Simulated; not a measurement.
The cell comes from COD entry 1537690, which wasn't checked; take it as a given geometry.

TaRu: DFT, PBEsol, all-electron LAPW, scalar-relativistic. What sets it apart from a plain run of this crystal: functional pbesol.

Command: `dft run input.yaml --threads 1 --pin off --max-ram 2048MiB --backend cpu --events-out ev --progress --plain --runs-dir out` The run took about 32 s on 1 thread of a shared machine.

```yaml
crystal:
  lattice:
    - [3.187, 0.0, 0.0]
    - [0.0, 3.187, 0.0]
    - [0.0, 0.0, 3.187]
  atoms:
    - { symbol: Ta, position: [0.5, 0.5, 0.5] }
    - { symbol: Ru, position: [0.0, 0.0, 0.0] }
kpoints:
  mp_grid: { grid: [13, 13, 13] }
  band_path:
    path:
      - [0.0, 0.0, 0.0]
      - [0.0, 0.5, 0.0]
      - [0.5, 0.5, 0.0]
      - [0.0, 0.0, 0.0]
      - [0.5, 0.5, 0.5]
      - [0.0, 0.5, 0.0]
      - [0.5, 0.5, 0.5]
      - [0.5, 0.5, 0.0]
    npoints: 5
scf:
  occupations: { method: fermi_dirac, width: 0.03 }
hamiltonian:
  xc: pbesol
  pseudopotentials: { kind: all_electron, lapw: { basis_error: 0.00025 } }
output:
  forces: true
  stress: true
  eigenvalues: true
```

Output (standing set-up lines are left out):

```
LAPW: plane waves up to 9.059 Å⁻¹, error target 2.5e-4 eV per atom; small_component_spin mean_spin; Ru in spheres of 1.344 Å, 32 of its electrons in bands, Dirac shells []; Ta in spheres of 1.416 Å, 43 of its electrons in bands, Dirac shells []
Functional definition: PBEsol
  exchange = pbesol_x
  correlation = pbesol_c
Basis set: ecut = 312.69513346902255 eV, 437 PW (Γ), exchange–correlation at level 2
Functional: x = pbesol(κ = 0.804, μ = 0.12345679012345678), c = pbesol(β = 0.046)
iter 1 solved again at ethr=1.93e-3 eV; its pass at ethr=1.00e-1 eV (dr2=1.44e0 eV) is discarded
SCF iter   1: F=—  HF=-547677.970648 eV  |F-HF|=—  |Δ(HF+E_count)|=         —  Δρ=6.23e-2  dr2=1.45e0  ethr=1.93e-3  ⟨swp⟩=2.0  Hψ=22593  notcnv=0
preconditioner: auto → Kerker (q_TF=auto, 3.138 Å⁻¹)  [metal: Δε(μ)=0.013 eV  Ē_g=20.899 eV  σ=0.030 eV  W_gap=0.11  n_scr=18 (ndim 8)  ℏωp=37.5 eV  f_vac=0.000  D(μ)=1.80/eV (n_scr^D=18)]
SCF iter   2: F=—  HF=-547678.860429 eV  |F-HF|=—  |Δ(HF+E_count)|=   8.90e-1  Δρ=9.51e-2  dr2=5.55e0  ethr=1.93e-3  ⟨swp⟩=2.4  Hψ=10963  notcnv=0  recentre
iter 3 solved again at ethr=1.41e-4 eV; its pass at ethr=1.93e-3 eV (dr2=1.05e-1 eV) is discarded
SCF iter   3: F=—  HF=-547676.978827 eV  |F-HF|=—  |Δ(HF+E_count)|=    1.88e0  Δρ=2.21e-2  dr2=1.06e-1  ethr=1.41e-4  ⟨swp⟩=2.0  Hψ=18392  notcnv=0
SCF iter   4: F=—  HF=-547676.862448 eV  |F-HF|=—  |Δ(HF+E_count)|=         —  Δρ=7.34e-3  dr2=2.17e-2  ethr=1.41e-4  ⟨swp⟩=2.0  Hψ=11161  notcnv=0
the basis was enlarged: its passes take 652.6 KiB over the memory plan, 1 of 1 planned eigensolver slots
SCF iter   5: F=—  HF=-547676.856718 eV  |F-HF|=—  |Δ(HF+E_count)|=   5.73e-3  Δρ=5.56e-3  dr2=9.61e-3  ethr=2.90e-5  ⟨swp⟩=2.0  Hψ=11170  notcnv=0
SCF iter   6: F=—  HF=-547676.859024 eV  |F-HF|=—  |Δ(HF+E_count)|=   2.31e-3  Δρ=3.52e-3  dr2=4.65e-3  ethr=1.28e-5  ⟨swp⟩=2.0  Hψ=10992  notcnv=0
SCF iter   7: F=—  HF=-547676.858605 eV  |F-HF|=—  |Δ(HF+E_count)|=   4.19e-4  Δρ=3.50e-3  dr2=7.30e-3  ethr=6.20e-6  ⟨swp⟩=2.0  Hψ=10573  notcnv=0
SCF iter   8: F=—  HF=-547676.857224 eV  |F-HF|=—  |Δ(HF+E_count)|=   1.38e-3  Δρ=9.89e-4  dr2=4.58e-4  ethr=6.20e-6  ⟨swp⟩=2.0  Hψ=10247  notcnv=0
SCF iter   9: F=—  HF=-547676.857067 eV  |F-HF|=—  |Δ(HF+E_count)|=   1.57e-4  Δρ=2.61e-4  dr2=3.31e-5  ethr=6.10e-7  ⟨swp⟩=2.0  Hψ=11172  notcnv=0
SCF iter  10: F=—  HF=-547676.857064 eV  |F-HF|=—  |Δ(HF+E_count)|=   3.51e-6  Δρ=1.40e-4  dr2=1.22e-5  ethr=4.41e-8  ⟨swp⟩=2.0  Hψ=11171  notcnv=0
SCF iter  11: F=—  HF=-547676.857063 eV  |F-HF|=—  |Δ(HF+E_count)|=   1.45e-6  Δρ=4.26e-5  dr2=1.24e-6  ethr=1.62e-8  ⟨swp⟩=2.0  Hψ=11171  notcnv=0
SCF iter  12: F=—  HF=-547676.857062 eV  |F-HF|=—  |Δ(HF+E_count)|=   1.35e-7  Δρ=1.47e-5  dr2=1.26e-7  ethr=1.65e-9  ⟨swp⟩=2.0  Hψ=11171  notcnv=0
SCF iter  13: F=-547676.857062 eV  HF=-547676.857062 eV  |F-HF|=3.27e-8  |Δ(HF+E_count)|=   1.26e-8  Δρ=5.43e-6  dr2=1.68e-8  ethr=1.68e-10  ⟨swp⟩=2.0  Hψ=11171  notcnv=0
SCF 1 converged in 13 iterations: F = -547676.857062 eV  dr2 = 1.68e-8
NSCF: frozen V_eff on 36 k-points
SCF converged after 13 iterations
Free energy (F): -547676.857062 eV
Harris-Foulkes:  -547676.857062 eV  (|F-HF|=3.27e-8)
Internal energy: -547676.846488 eV  (E = F + TS)
E sigma→0 (E₀):  -547676.851775 eV
Entropy (-TS):   -0.010574 eV (-5.287 meV/atom)
Fermi energy:    25.320156 eV
--- Per-component energies (eV) ---
  E_band       = -9095.118810
  E_kinetic    = 601884.218798
  E_xc         = -12074.079312
  E_electrostatic = -1137486.985973  (all electrons and nuclei)
  E_smearing   = -0.010574  (= −TS)
  E_closure    = 0.000000  (closes the sum)
  E_atoms      = -547655.755643  (free atoms, spherical and without spin; not in F)
  Σ components = -547676.857062   (vs F -547676.857062, Δ=0.00e0)
  Basis errors (estimates in eV, not in F): energy 6.3e-5 per atom: plane waves 5.3e-5 (2.7e-5 summed), levels above the bands 4.7e-137, relativity 7.9e-9, radial functions 9.9e-6, core shells 3.1e-8; eigenvalues (radial functions only) 7.3e-7; not estimated: angular momenta, meshes, grids; target (lapw.basis_error) 2.5e-4; muffin-tin radii Ru 1.344 Å, Ta 1.416 Å
--- Forces (eV/Å), atoms counted from 1 ---
  atom   1  Ta     0.00000000     0.00000000    -0.00000000
  atom   2  Ru     0.00000000    -0.00000000    -0.00000000
  max |Σ_I F_I| component: 3.35e-30 eV/Å
--- Stress (GPa, compression-positive) ---
      -11.065704       0.000000       0.000000
        0.000000     -11.065704       0.000000
        0.000000       0.000000     -11.065704
  P = ⅓ Tr σ = -11.0657 GPa (-110.657 kbar)
--- Band table (eV; the first three rows and the last of 84) ---
  k-point 0: bands = ["-418.3234", "-418.3234", "-418.3234", "-370.2866", "-370.2866", "-370.2866", "-244.6916", "-244.6916", "-244.6549", "-244.6549", "-244.6549", "-192.0699", "-192.0699", "-192.0624", "-192.0624", "-192.0624", "-47.7703", "-43.2980", "-17.7696", "-17.7696", "-17.7696", "-9.6483", "-9.6483", "-9.6483", "4.8651", "4.8651", "4.8651", "4.8710", "4.8710", "4.8710", "4.8751", "16.4955", "19.4864", "19.4864", "22.9667", "22.9667", "22.9667", "26.2889", "26.2889", "29.3055", "29.3055", "29.3055", "33.1811", "33.1811", "33.1811"]
  k-point 1: bands = ["-418.3234", "-418.3234", "-418.3234", "-370.2866", "-370.2866", "-370.2866", "-244.6916", "-244.6916", "-244.6549", "-244.6549", "-244.6549", "-192.0699", "-192.0699", "-192.0624", "-192.0624", "-192.0624", "-47.7698", "-43.2975", "-17.7748", "-17.7686", "-17.7686", "-9.6671", "-9.6483", "-9.6483", "4.8647", "4.8655", "4.8655", "4.8698", "4.8712", "4.8712", "4.8749", "16.6260", "19.5515", "19.5849", "22.9550", "22.9550", "23.0096", "26.1388", "26.3416", "28.8596", "28.8596", "29.2152", "32.7551", "33.7643", "33.7643"]
  k-point 2: bands = ["-418.3234", "-418.3234", "-418.3234", "-370.2866", "-370.2866", "-370.2866", "-244.6916", "-244.6916", "-244.6549", "-244.6549", "-244.6549", "-192.0699", "-192.0699", "-192.0624", "-192.0624", "-192.0624", "-47.7684", "-43.2962", "-17.7892", "-17.7658", "-17.7658", "-9.7189", "-9.6483", "-9.6483", "4.8638", "4.8662", "4.8662", "4.8666", "4.8719", "4.8719", "4.8741", "17.0062", "19.7449", "19.8595", "22.9278", "22.9278", "23.1340", "25.7181", "26.4808", "27.9600", "27.9600", "28.9618", "31.7567", "35.0723", "35.0723"]
  k-point 83: bands = ["-418.3234", "-418.3234", "-418.3234", "-370.2866", "-370.2866", "-370.2866", "-244.6916", "-244.6916", "-244.6549", "-244.6549", "-244.6549", "-192.0699", "-192.0699", "-192.0624", "-192.0624", "-192.0624", "-47.7490", "-43.2650", "-17.8436", "-17.8428", "-17.8428", "-9.9059", "-9.9059", "-9.9039", "4.8608", "4.8608", "4.8608", "4.8662", "4.8771", "4.8771", "4.8771", "21.4013", "21.5596", "21.5596", "22.3899", "22.3899", "22.4319", "25.0628", "25.0628", "29.3813", "29.3813", "32.3426", "32.6844", "34.5531", "34.6361"]
```

Spin polarisation is left out, and whether a magnetic state lies lower isn't shown here.
